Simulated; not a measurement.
## LaS under changes of volume

One of the cells (25.077 Å³/atom); the others are scaled copies at fixed shape and fractional positions:

```
CELL_PARAMETERS angstrom
0.00000 2.92700 2.92700
2.92700 0.00000 2.92700
2.92700 2.92700 0.00000
ATOMIC_POSITIONS crystal
La 0.00000 0.00000 0.00000
S 0.50000 0.50000 0.50000
```

```yaml
Program: an electronic-structure code
Functional: r2SCAN
Potentials_or_basis: all-electron LAPW, scalar-relativistic
Cutoff: 168 eV (chosen from the basis error)
Basis_error_allowed: 0.001 eV/atom
k_mesh: 8 × 8 × 8
Occupations: fermi-dirac, width 0.05 eV
Spin: no spin polarisation
```

| volume (Å³/atom) | energy over the lowest point (meV/atom) | pressure (GPa) |
| --- | --- | --- |
| 23.572 | ? | ? |
| 24.074 | 24.75 | 5.7 |
| 24.575 | 10.35 | 3.6 |
| 25.077 | 2.32 | 1.6 |
| 25.578 | 0.00 | -0.1 |
| 26.080 | 2.82 | -1.7 |
| 26.581 | 10.25 | -3.0 |

What does the run at 23.572 Å³/atom give?

Energy over the lowest point 46.22 meV/atom; pressure 8.1 GPa.

Worked out: A Birch-Murnaghan fit of order 3 (a polynomial in V^(-2/3)) to the other rows has its minimum at 25.54 Å³/atom with B0 = V·E''(V) = 84 GPa and B' = 4.5. It gives 46.28 meV/atom at 23.572 Å³/atom, against the run's 46.22, and -dE/dV = 8.1 GPa, against 8.1.

Energies are extrapolated to zero smearing.

Timing: 7 timed runs behind this (r2SCAN single point; inputs of 2 atoms) took 4.8 to 5 s of wall time each (median 4.9 s), on 2 threads of Arm Neoverse V1. Launch command: `dft run input.yaml --threads 2 --pin off --max-ram 6144MiB --backend cpu --events-out ev --progress --plain --runs-dir out`. The hosts were shared, so the times are rough. The program was a development build.
